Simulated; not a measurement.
**Ti: relaxing cell and atoms**

Aim: for Ti, one run (relaxing cell and atoms).

Computed with an electronic-structure code (DFT PBEsol, scalar-relativistic, plane waves, PAW, unless a step's input says otherwise).

**The experiment to reproduce.**

“Impact of oxygen ordering on titanium lattice parameters”, 2024, arxiv:2402.07147 reports, for a bulk crystal of Ti at 298 K: lattice constant a 2.9536 ± 0.0001 Å; lattice constant c 4.685 ± 0.0001 Å.

The results are compared with them further down.

### 1 The starting structure

It takes space group P6_3/mmc (No. 194, hexagonal). Conventional cell: a = 2.950 Å, b = 2.950 Å, c = 4.680 Å, α = 90.00°, β = 90.00°, γ = 120.00°. Around Ti (site symmetry -6m2) lie 12 Ti at 2.89 to 2.95 Å.

As a file:

```cif
data_structure
_symmetry_space_group_name_H-M 'P 1'
_symmetry_Int_Tables_number 1
_cell_length_a 2.9500
_cell_length_b 2.9500
_cell_length_c 4.6800
_cell_angle_alpha 90.000
_cell_angle_beta 90.000
_cell_angle_gamma 120.000
_cell_volume 35.27
loop_
_atom_site_label
_atom_site_type_symbol
_atom_site_fract_x
_atom_site_fract_y
_atom_site_fract_z
_atom_site_occupancy
Ti1 Ti 0.33333 0.66667 0.25000 1
Ti2 Ti 0.66667 0.33333 0.75000 1
```

The structure rests on an entry of the Crystallography Open Database; cell or positions may have been set otherwise for this series.

### 2 Relaxing cell and atoms: Ti, no spin

File input.yaml:

```yaml
crystal:
  lattice:
    - [2.95, 0.0, 0.0]
    - [-1.475, 2.5547749412, 0.0]
    - [0.0, 0.0, 4.68]
  atoms:
    - { symbol: Ti, position: [0.3333333333, 0.6666666667, 0.25] }
    - { symbol: Ti, position: [0.6666666667, 0.3333333333, 0.75] }
scf:
  occupations: { method: methfessel_paxton, width: 0.1 }
output:
  forces: true
  stress: true
  eigenvalues: true
  write_density: true
  write_potential: true
  elf: true
  volumetric_format: npy
kpoints:
  mp_grid: { grid: [18, 18, 10] }
hamiltonian:
  xc: pbesol
relax:
  f_tol: 0.01
  adjacent_minimum: "off"
  cell: { stress_tol: 0.05 }
```

Command:

```sh
> dft run input.yaml --threads 1 --pin off --max-ram 3072MiB --backend cpu --events-out ev --progress --plain --runs-dir out
```

What it wrote:

```text
Warning: RAYON_NUM_THREADS=1 ignored (pool sized by the plan → 1); use --threads N
Engine: dft, aarch64-unknown-linux-gnu
Pseudopotentials: kind: paw
Pseudopotential: Ti, paw, valence charge 12, recommended cutoff 420 eV (normal), Ti.paw
Functional definition: PBEsol
  exchange = pbesol_x
  correlation = pbesol_c
Crystal: 2 atoms, lattice volume = 35.271 Å³
Basis set: ecut = 420 eV, 687 PW (Γ), exchange–correlation on 40×40×64 points (8 copies of the dense FFT grid, shifted against one another)
Bands: 16, of which v1, the nominal top of the filled ones, is band 12 counted from 1 (11 counted from 0)
Symmetry: 24 space group operations
Space group: P63/mmc (ITA 194), of the structure as read, at distance tolerance 3.3e-5 Å
k-points: 222 of 3240
Non-local potential: Ti, projectors of the file, l = 0: 3, l = 1: 2, l = 2: 3, l = 3: 1
PAW form: soft (Blöchl's): semilocal exchange-correlation on the pseudo side does not see the compensation charge
PAW frozen core: Ti, regenerated for the run's functional, and the local potential with it (the file was generated under x = pbe(κ = 0.804, μ = 0.2195149727645171), c = pbe(β = 0.06672455060314922))
PAW one-centre angular grid: Ti, 590 points (default); XC on 64 Gauss nodes
Initial density: superposition of atomic densities (neutral atoms: chi_scale 0, normalization atom), corrected by the library's trained network
Initial wavefunctions: pseudopotential atomic-orbital guess
Functional: x = pbesol(κ = 0.804, μ = 0.12345679012345678), c = pbesol(β = 0.046)
SCF iter   1: F=—  HF=-4947.765441 eV  |F-HF|=—  |Δ(HF+E_count)|=         —  Δρ=8.39e-3  dr2=1.88e-2  ethr=1.77e-3  ⟨swp⟩=3.6  Hψ=14308  notcnv=0
preconditioner: auto → none  [metal: Δε(μ)=0.013 eV  Ē_g=2.826 eV  σ=0.100 eV  W_gap=0.11  n_scr=8 (ndim 8)  ℏωp=17.7 eV  f_vac=0.000  D(μ)=1.69/eV (n_scr^D=22)  sad-step TF]
SCF iter   2: F=—  HF=-4947.759975 eV  |F-HF|=—  |Δ(HF+E_count)|=   5.47e-3  S|Δr|=    0.00e0  Δρ=3.66e-3  dr2=3.71e-3  ethr=7.82e-5  ⟨swp⟩=2.2  Hψ=6395  notcnv=0  defer=6
SCF iter   3: F=—  HF=-4947.758969 eV  |F-HF|=—  |Δ(HF+E_count)|=   1.01e-3  S|Δr|=    0.00e0  Δρ=3.49e-4  dr2=1.28e-5  ethr=1.55e-5  ⟨swp⟩=3.0  Hψ=6513  notcnv=0  defer=6
SCF iter   4: F=—  HF=-4947.758965 eV  |F-HF|=—  |Δ(HF+E_count)|=   4.18e-6  S|Δr|=    0.00e0  Δρ=3.98e-5  dr2=1.66e-7  ethr=5.32e-8  ⟨swp⟩=2.0  Hψ=5853  notcnv=0  defer=6
SCF iter   5: F=-4947.758965 eV  HF=-4947.758965 eV  |F-HF|=3.40e-9  |Δ(HF+E_count)|=   2.57e-7  S|Δr|=    0.00e0  Δρ=4.82e-6  dr2=4.70e-9  ethr=4.17e-10  ⟨swp⟩=7.2  Hψ=20593  notcnv=0
SCF 1 converged in 5 iterations: F = -4947.758965 eV  dr2 = 4.70e-9
relax step   1: F+E_penalty+E_count = -4947.75896491 eV  Δ(F+E_penalty+E_count) = +0.000e0 eV  max|allowed force component| = 9.252e-17 eV/Å  Δτ_max = 0.0000 Å  P = -5.813 GPa  Ω = 35.271 Å³  (5 SCF iters, dr2 threshold 1.00e-7 eV, accepted)
Crystal: 2 atoms, lattice volume = 31.229 Å³
Basis set: ecut = 420 eV, 615 PW (Γ), exchange–correlation on 40×40×64 points (8 copies of the dense FFT grid, shifted against one another)
Initial density: handed on by an earlier stage of this run
Initial wavefunctions: those handed on with the density
iter 1 solved again at ethr=2.73e-5 eV; its pass at ethr=3.10e-3 eV (dr2=6.56e-3 eV) is discarded
SCF iter   1: F=—  HF=-4947.732903 eV  |F-HF|=—  |Δ(HF+E_count)|=         —  Δρ=4.72e-3  dr2=6.76e-3  ethr=2.73e-5  ⟨swp⟩=1.0  Hψ=23609  notcnv=0
preconditioner: auto → none  [metal: Δε(μ)=0.010 eV  Ē_g=3.114 eV  σ=0.100 eV  W_gap=0.08  n_scr=8 (ndim 8)  ℏωp=18.8 eV  f_vac=0.000  D(μ)=1.53/eV (n_scr^D=22)]
SCF iter   2: F=—  HF=-4947.732369 eV  |F-HF|=—  |Δ(HF+E_count)|=   5.34e-4  S|Δr|=    0.00e0  Δρ=1.59e-3  dr2=3.35e-4  ethr=2.73e-5  ⟨swp⟩=2.4  Hψ=5182  notcnv=0
SCF iter   3: F=—  HF=-4947.732866 eV  |F-HF|=—  |Δ(HF+E_count)|=   4.97e-4  S|Δr|=    0.00e0  Δρ=4.68e-4  dr2=2.67e-5  ethr=1.40e-6  ⟨swp⟩=2.1  Hψ=4418  notcnv=0
SCF iter   4: F=—  HF=-4947.732920 eV  |F-HF|=—  |Δ(HF+E_count)|=   5.40e-5  S|Δr|=    0.00e0  Δρ=4.88e-5  dr2=6.37e-7  ethr=1.11e-7  ⟨swp⟩=2.6  Hψ=5434  notcnv=0
SCF iter   5: F=-4947.732920 eV  HF=-4947.732920 eV  |F-HF|=4.65e-9  |Δ(HF+E_count)|=   1.30e-8  S|Δr|=    0.00e0  Δρ=5.72e-6  dr2=6.12e-9  ethr=8.33e-10  ⟨swp⟩=7.6  Hψ=21184  notcnv=0
SCF 2 converged in 5 iterations: F = -4947.732920 eV  dr2 = 6.12e-9
relax step   2: F+E_penalty+E_count = -4947.73292006 eV  Δ(F+E_penalty+E_count) = +2.604e-2 eV  max|allowed force component| = 2.405e-16 eV/Å  Δτ_max = 0.0000 Å  P = +9.260 GPa  Ω = 31.229 Å³  energy of the carried Pulay correction = +2.438e-4 eV  (5 SCF iters, dr2 threshold 2.00e-7 eV, rejected (line search))
Crystal: 2 atoms, lattice volume = 33.596 Å³
Basis set: ecut = 420 eV, 639 PW (Γ), exchange–correlation on 40×40×64 points (8 copies of the dense FFT grid, shifted against one another)
iter 1 solved again at ethr=1.01e-5 eV; its pass at ethr=3.10e-3 eV (dr2=2.42e-3 eV) is discarded
SCF iter   1: F=—  HF=-4947.793303 eV  |F-HF|=—  |Δ(HF+E_count)|=         —  Δρ=2.72e-3  dr2=2.50e-3  ethr=1.01e-5  ⟨swp⟩=1.0  Hψ=23529  notcnv=0
preconditioner: auto → none  [metal: Δε(μ)=0.014 eV  Ē_g=2.893 eV  σ=0.100 eV  W_gap=0.12  n_scr=8 (ndim 8)  ℏωp=18.1 eV  f_vac=0.000  D(μ)=1.60/eV (n_scr^D=22)]
SCF iter   2: F=—  HF=-4947.793210 eV  |F-HF|=—  |Δ(HF+E_count)|=   9.38e-5  S|Δr|=    0.00e0  Δρ=9.79e-4  dr2=1.36e-4  ethr=1.01e-5  ⟨swp⟩=2.2  Hψ=4698  notcnv=0
SCF iter   3: F=—  HF=-4947.793413 eV  |F-HF|=—  |Δ(HF+E_count)|=   2.04e-4  S|Δr|=    0.00e0  Δρ=2.83e-4  dr2=1.13e-5  ethr=5.67e-7  ⟨swp⟩=2.3  Hψ=4752  notcnv=0
SCF iter   4: F=—  HF=-4947.793420 eV  |F-HF|=—  |Δ(HF+E_count)|=   6.98e-6  S|Δr|=    0.00e0  Δρ=3.07e-5  dr2=2.73e-7  ethr=4.71e-8  ⟨swp⟩=2.3  Hψ=4942  notcnv=0
SCF iter   5: F=—  HF=-4947.793420 eV  |F-HF|=—  |Δ(HF+E_count)|=   1.56e-7  S|Δr|=    0.00e0  Δρ=3.87e-6  dr2=3.08e-9  ethr=1.14e-9  ⟨swp⟩=2.0  Hψ=4316  notcnv=0
SCF iter   6: F=-4947.793420 eV  HF=-4947.793420 eV  |F-HF|=5.46e-12  |Δ(HF+E_count)|=   1.19e-9  S|Δr|=    0.00e0  Δρ=3.37e-7  dr2=1.12e-11  ethr=1.00e-12  ⟨swp⟩=3.5  Hψ=16628  notcnv=0
SCF 3 converged in 6 iterations: F = -4947.793420 eV  dr2 = 1.12e-11
relax step   3: F+E_penalty+E_count = -4947.79341995 eV  Δ(F+E_penalty+E_count) = -3.446e-2 eV  max|allowed force component| = 2.220e-16 eV/Å  Δτ_max = 0.0000 Å  P = -0.548 GPa  Ω = 33.596 Å³  energy of the carried Pulay correction = +9.764e-5 eV  (6 SCF iters, accepted)
Crystal: 2 atoms, lattice volume = 33.432 Å³
Basis set: ecut = 420 eV, 627 PW (Γ), exchange–correlation on 40×40×64 points (8 copies of the dense FFT grid, shifted against one another)
iter 1 solved again at ethr=3.85e-8 eV; its pass at ethr=3.10e-3 eV (dr2=9.23e-6 eV) is discarded
SCF iter   1: F=—  HF=-4947.793731 eV  |F-HF|=—  |Δ(HF+E_count)|=         —  Δρ=2.05e-4  dr2=1.46e-5  ethr=3.85e-8  ⟨swp⟩=2.0  Hψ=23387  notcnv=0
preconditioner: auto → none  [metal: Δε(μ)=0.009 eV  Ē_g=2.922 eV  σ=0.100 eV  W_gap=0.08  n_scr=8 (ndim 8)  ℏωp=18.2 eV  f_vac=0.000  D(μ)=1.57/eV (n_scr^D=22)]
SCF iter   2: F=—  HF=-4947.793701 eV  |F-HF|=—  |Δ(HF+E_count)|=   2.95e-5  S|Δr|=    0.00e0  Δρ=6.84e-5  dr2=6.86e-7  ethr=3.85e-8  ⟨swp⟩=3.0  Hψ=6637  notcnv=0
SCF iter   3: F=-4947.793702 eV  HF=-4947.793702 eV  |F-HF|=1.57e-7  |Δ(HF+E_count)|=   7.00e-7  S|Δr|=    0.00e0  Δρ=2.24e-5  dr2=7.27e-8  ethr=8.33e-10  ⟨swp⟩=7.5  Hψ=21473  notcnv=0
SCF 4 converged in 3 iterations: F = -4947.793702 eV  dr2 = 7.27e-8
relax step   4: F+E_penalty+E_count = -4947.79370188 eV  Δ(F+E_penalty+E_count) = -2.819e-4 eV  max|allowed force component| = 6.476e-17 eV/Å  Δτ_max = 0.0000 Å  P = +0.043 GPa  Ω = 33.432 Å³  energy of the carried Pulay correction = +1.075e-4 eV  (3 SCF iters, dr2 threshold 2.00e-7 eV, accepted)
Crystal: 2 atoms, lattice volume = 33.443 Å³
iter 1 solved again at ethr=1.56e-10 eV; its pass at ethr=3.10e-3 eV (dr2=3.74e-8 eV) is discarded
SCF iter   1: F=—  HF=-4947.793731 eV  |F-HF|=—  |Δ(HF+E_count)|=         —  Δρ=2.18e-5  dr2=7.78e-8  ethr=1.56e-10  ⟨swp⟩=2.2  Hψ=23240  notcnv=0
preconditioner: auto → none  [metal: Δε(μ)=0.010 eV  Ē_g=2.920 eV  σ=0.100 eV  W_gap=0.08  n_scr=8 (ndim 8)  ℏωp=18.2 eV  f_vac=0.000  D(μ)=1.58/eV (n_scr^D=22)]
SCF iter   2: F=—  HF=-4947.793703 eV  |F-HF|=—  |Δ(HF+E_count)|=   2.75e-5  S|Δr|=    0.00e0  Δρ=8.28e-6  dr2=8.21e-9  ethr=1.56e-10  ⟨swp⟩=2.0  Hψ=5743  notcnv=0
SCF iter   3: F=-4947.793704 eV  HF=-4947.793704 eV  |F-HF|=6.09e-11  |Δ(HF+E_count)|=   2.22e-8  S|Δr|=    0.00e0  Δρ=2.49e-6  dr2=1.44e-9  ethr=3.29e-11  ⟨swp⟩=5.7  Hψ=15671  notcnv=0
SCF 5 converged in 3 iterations: F = -4947.793704 eV  dr2 = 1.44e-9
relax step   5: F+E_penalty+E_count = -4947.79370350 eV  Δ(F+E_penalty+E_count) = -1.624e-6 eV  max|allowed force component| = 1.388e-16 eV/Å  Δτ_max = 0.0000 Å  P = +0.000 GPa  Ω = 33.443 Å³  energy of the carried Pulay correction = +1.068e-4 eV  (3 SCF iters, dr2 threshold 7.90e-9 eV, accepted)
Initial wavefunctions: pseudopotential atomic-orbital guess (no wavefunctions were taken with the density)
iter 1 solved again at ethr=7.33e-10 eV; its pass at ethr=3.10e-3 eV (dr2=1.76e-7 eV) is discarded
SCF iter   1: F=—  HF=-4947.793622 eV  |F-HF|=—  |Δ(HF+E_count)|=         —  Δρ=3.39e-5  dr2=5.41e-8  ethr=7.33e-10  ⟨swp⟩=3.0  Hψ=24898  notcnv=0
SCF iter   2: F=—  HF=-4947.793595 eV  |F-HF|=—  |Δ(HF+E_count)|=   2.76e-5  S|Δr|=    0.00e0  Δρ=1.63e-5  dr2=1.12e-8  ethr=2.26e-10  ⟨swp⟩=3.0  Hψ=6194  notcnv=0
SCF iter   3: F=—  HF=-4947.793595 eV  |F-HF|=—  |Δ(HF+E_count)|=   7.80e-9  S|Δr|=    0.00e0  Δρ=2.89e-6  dr2=9.18e-10  ethr=4.65e-11  ⟨swp⟩=2.0  Hψ=4402  notcnv=0
SCF iter   4: F=—  HF=-4947.793595 eV  |F-HF|=—  |Δ(HF+E_count)|=  1.67e-10  S|Δr|=    0.00e0  Δρ=5.04e-7  dr2=2.80e-11  ethr=3.82e-12  ⟨swp⟩=2.3  Hψ=5632  notcnv=0
SCF iter   5: F=-4947.793595 eV  HF=-4947.793595 eV  |F-HF|=0.00e0  |Δ(HF+E_count)|=  1.36e-11  S|Δr|=    0.00e0  Δρ=2.30e-8  dr2=1.26e-13  ethr=1.00e-12  ⟨swp⟩=4.0  Hψ=12525  notcnv=0
SCF 6 converged in 5 iterations: F = -4947.793595 eV  dr2 = 1.26e-13
relax step   6: F+E_penalty+E_count = -4947.79359484 eV  Δ(F+E_penalty+E_count) = +1.087e-4 eV  max|allowed force component| = 1.665e-16 eV/Å  Δτ_max = 0.0000 Å  P = +0.004 GPa  Ω = 33.443 Å³  stress off target by 9.18e-3 GPa  SCF on the basis re-selected at this cell (its energy is not comparable with the rows above)  (5 SCF iters)
basis re-selected at this cell: Δ(F+E_penalty+E_count) = +1.087e-4 eV, ΔP = +0.003 GPa vs the last step (what re-selecting the basis moved, of the pressure what is left beyond the Pulay correction that the steps carried, after the strain that the cell walked since its last selection, with what the two solves' SCF thresholds leave and, on support functions, any second-order correction that the steps lacked; it is no measure of the basis error at this ecutwfc). This SCF's stress stands 9.18e-3 GPa from its target on what of the cell is left free (relax.cell.stress_tol is 5.00e-2 GPa) and its largest allowed force component is 1.67e-16 eV/Å (relax.f_tol is 1.00e-2 eV/Å): within both
SCF converged after 5 iterations
Stability not checked: this state was not tested for a lower state beside it, because cold or Methfessel-Paxton smearing, or corrected tetrahedra, fill the levels in a way that the test cannot read (fill_not_monotonic; see scf.lower_state_search)
Free energy (F): -4947.793595 eV
Harris-Foulkes:  -4947.793595 eV  (|F-HF|=0.00e0)
Internal energy: -4947.795217 eV  (E = F + TS)
E sigma→0 (E₀):  -4947.794000 eV
Entropy (-TS):   0.001622 eV (0.811 meV/atom)
Fermi energy:    13.878540 eV
--- Per-component energies (eV) ---
  E_band       = -300.118182
  E_kinetic    = 546.102829
  E_local      = -1584.560528  (includes V_loc(G=0)·N_el)
  E_nonlocal   = 18.753721
  E_hartree    = 652.231804
  E_xc         = -193.886109
  E_vxc        = -243.655379  (∫ρ·V_xc dr)
  E_paw        = -2045.103604  (= ΣΔE_a)
  E_vpaw       = -341.222647  (= ΣTr[D̂ρ^β])
  E_aug_tail   = 0.000211  (compensation charges beyond the density's cutoff)
  E_ewald      = -2341.612309
  E_core_change = 0.278769  (= ΣΔE_core)
  E_smearing   = 0.001622  (= −TS)
  E_closure    = -0.000000  (closes the sum)
  Σ components = -4947.793595   (vs F -4947.793595, Δ=0.00e0)
--- Forces (eV/Å), atoms counted from 1 ---
  atom   1  Ti     0.00000000     0.00000000    -0.00000000
  atom   2  Ti    -0.00000000    -0.00000000     0.00000000
  max |Σ_I F_I| component: 3.70e-17 eV/Å
--- Stress (GPa, compression-positive) ---
        0.009181       0.000000       0.000000
        0.000000       0.009181       0.000000
        0.000000       0.000000      -0.006873
  P = ⅓ Tr σ = 0.0038 GPa (0.038 kbar)
--- Band table (eV; the first three rows and the last of 222) ---
  k-point 0: bands = ["-42.6613", "-42.4967", "-19.4215", "-18.6857", "-18.6857", "-18.6042", "-18.5703", "-18.5703", "7.5871", "11.0754", "14.6557", "14.6557", "14.7408", "14.7872", "15.1881", "15.1881"]
  k-point 1: bands = ["-42.6573", "-42.5008", "-19.4024", "-18.6829", "-18.6829", "-18.6251", "-18.5731", "-18.5731", "7.6750", "11.0399", "14.5835", "14.6098", "14.6098", "14.7373", "15.1379", "15.1379"]
  k-point 2: bands = ["-42.6458", "-42.5127", "-19.3466", "-18.6856", "-18.6747", "-18.6747", "-18.5813", "-18.5813", "7.9333", "10.9026", "14.2375", "14.5278", "14.5278", "14.5959", "15.0075", "15.0075"]
  k-point 221: bands = ["-42.4824", "-42.4824", "-19.2087", "-19.2087", "-18.9983", "-18.9983", "-18.7142", "-18.7142", "12.5566", "12.5566", "12.7213", "12.7213", "13.6655", "13.6655", "15.6068", "15.6068"]
--- Relaxed structure (5 steps of the walk, 4 accepted, 1 SCFs on fresh bases) ---
  F+E_penalty+E_count = -4947.79359484 eV   max|allowed force component| = 1.665e-16 eV/Å   (the final SCF, on the basis selected at the relaxed cell)
  cell:  # Å, volume = 33.4432 Å³
    - [2.9000931730946387, 0.0, -7.218457785284827e-36]
    - [-1.4500465865473193, 2.5115543612417786, -1.6938003992676215e-18]
    - [-1.1451655062676471e-35, -3.102811813593568e-18, 4.5914883548132]
  atoms:
    - { symbol: Ti, position: [0.3333333333333333, 0.6666666666666666, 0.24999999999999997] }
    - { symbol: Ti, position: [0.6666666666666666, 0.3333333333333333, 0.7499999999999999] }
```

Run time: 42 s. Hardware: 1 thread of Arm Neoverse V1, shared host; peak memory 0.4 GiB.

Relaxation path:

```csv
step,E - E(step 1) (eV/cell),largest force component (eV/Å),pressure (GPa),volume (Å³)
1,0.0000,0.0000,-5.81,35.27
2,0.0260,0.0000,9.26,31.23
3,-0.0345,0.0000,-0.55,33.60
4,-0.0347,0.0000,0.04,33.43
5,-0.0347,0.0000,0.00,33.44
6,-0.0346,0.0000,0.00,33.44
```

Step 1 is the start. Step 6 repeats the geometry before it on a plane-wave basis chosen anew for that cell, so its energy need not be comparable with the rows above. Step 2 was tried and not accepted.

|  | before | after | change |
| --- | --- | --- | --- |
| a (Å) | 2.950 | 2.900 | -1.7 % |
| b (Å) | 2.950 | 2.900 | -1.7 % |
| c (Å) | 4.680 | 4.591 | -1.9 % |
| volume (Å³/atom) | 17.64 | 16.72 | -5.2 % |
| shortest distance (Å) | 2.894 | 2.841 | -1.8 % |
| space group (0.01 Å) | P6_3/mmc | P6_3/mmc | same |

The run keeps the 24 symmetry operations of the start, so it could not have lowered the symmetry.

Density in a lattice plane of the grid's cell (edges 2.90 and 4.59 Å, at 0.333 of the third edge), which holds Ti.

Ten even steps from ' ' (0.19 e/Å³) to '@' (9.98 e/Å³):
```
                                
                  ..::::..      
              ..::==++++==--..  
              ::==##%%%%##++::  
              ::++%%@@@@@@**--..
              ::==##%%@@%%++::  
                ::==++++==--..  
                  ..::::..      
                                
                                
                                
                                
                                
                                
                                
                                
                                
                                
                                
                                
```
Columns run along the first of these edges and rows up along the second, over one cell in 16 and 20 even steps from the bottom left corner. Atoms in the plane (fractional): Ti at (0.67, 0.75).

ELF in the same plane.

Ten even steps from '0' (0.04) to '9' (0.71):
```
3466532112332111
1355421246776521
1244212478778752
1133213786324784
1122114774002785
1133213786324884
1244212478888862
1355421246787521
2466532112333211
3444443222222223
2222223455665543
1111112467898642
1111111358998631
1233211257998631
1344321247998521
1233211257998631
1111111358998631
1111112467898642
3222223455665543
4444443222222223
```
Columns run along the first of these edges and rows up along the second, over one cell in 16 and 20 even steps from the bottom left corner. Atoms in the plane (fractional): Ti at (0.67, 0.75).

Both are smooth fields of the valence electrons: close to the nuclei they are not physical.

Outside the cores ELF peaks at 0.77 between the atoms, 2.0 Å from Ti.

### 3 The runs side by side

| step | volume (Å³/atom) | pressure (GPa) | energy (eV) | gap on the mesh (eV) | time |
| --- | --- | --- | --- | --- | --- |
| 2 | 16.72 | 0.0 | -4947.794 | 0.00 | 42 s |

| quantity | value |
| --- | --- |
| relaxed cell, step 2 | a = 2.900 Å, b = 2.900 Å, c = 4.591 Å, α = 90.00°, β = 90.00°, γ = 120.00° |

Against the measured lattice constant a of Ti, 2.9536 Å (298 K; “Impact of oxygen ordering on titanium lattice parameters”, 2024, arxiv:2402.07147), the calculated 2.900 Å is off by -1.8 %. 4 values of this kind are on record (2.9536 to 2.9646 Å); this one was drawn at random, colder ones first, those with a stated uncertainty first. A measured lattice constant c of Ti is 4.685 Å (298 K; “Impact of oxygen ordering on titanium lattice parameters”, 2024, arxiv:2402.07147); the calculated 4.591 Å misses it by -2.0 %. 4 values of this kind are on record (4.685 to 4.7036 Å); this one was drawn at random, colder ones first, those with a stated uncertainty first. That is the cell relaxed with PBEsol, without thermal expansion or zero-point motion.
